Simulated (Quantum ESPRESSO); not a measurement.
Runs of Quantum ESPRESSO 7.5 on BeSe. The structure is cubic, space group F-43m (No. 216). Conventional cell: a = 5.070 Å, b = 5.070 Å, c = 5.070 Å, α = 90.00°, β = 90.00°, γ = 90.00°. Se (site symmetry -43m) is surrounded by 4 Be at 2.20 Å. Around Be (site symmetry -43m) lie 4 Se at 2.20 Å. 

| task | level | potentials or basis | k mesh | cutoff (eV) | symmetry | SCF threshold | form of the LDA correlation | gap on the mesh (eV) | pressure (GPa) | V0 of scaled cells (Å³/atom) | B0 (GPa) |
| --- | --- | --- | --- | --- | --- | --- | --- | --- | --- | --- | --- |
| band structure | r2SCAN | SG15 PBE 1.2 | 7 × 7 × 7 | 952 | off | 1e-08 Ry | - | 3.04 | 5.2 | - | - |
| band structure | LDA | GBRV 1.5 LDA | 9 × 9 × 9 | 612 | - | 4e-10 Ry | PZ81 | 2.46 | 0.7 | - | - |
| band structure | PBE | SSSP 1.3 efficiency PBE | 9 × 9 × 9 | 748 | - | 4e-10 Ry | - | (b) | 5.6 | - | - |
| equation of state | PBEsol | GBRV 1.5 PBEsol | 9 × 9 × 9 | 612 | - | 4e-10 Ry | - | - | - | 16.90 | (c) |
| equation of state | LDA | GBRV 1.5 LDA | 9 × 9 × 9 | 612 | - | 4e-10 Ry | PZ81 | - | - | 16.44 | 84 |
| band structure | PBEsol | GBRV 1.5 PBEsol | 9 × 9 × 9 | 612 | - | 4e-10 Ry | - | 2.46 | (a) | - | - |

Alike in all rows: no spin polarisation; cell as given; smearing fermi-dirac 0.05 eV.

Q: Estimate the missing entries.

A: (a) 3.1; (b) 2.61; (c) 80.

Caveats: the mesh misses the band edges, which the band path finds closer together (some runs); some levels on the path didn't converge (some runs); the potentials were made for another functional, which shifts forces and pressure (some runs).

A k mesh can miss the band edges, and the runs leave out spin-orbit coupling on Se.

Wall-clock times with 2 atoms in the input: PBEsol band structure, 8.3 s; LDA band structure, 8.5 s; PBE band structure, 11 s; LDA equation of state, 24 s; PBEsol equation of state, 24 s; r2SCAN band structure, 41 s. They ran on 2 MPI ranks of AMD EPYC 9R45 (Zen 5). Each time covers all that its run computed. The hosts were shared, so the times are rough.
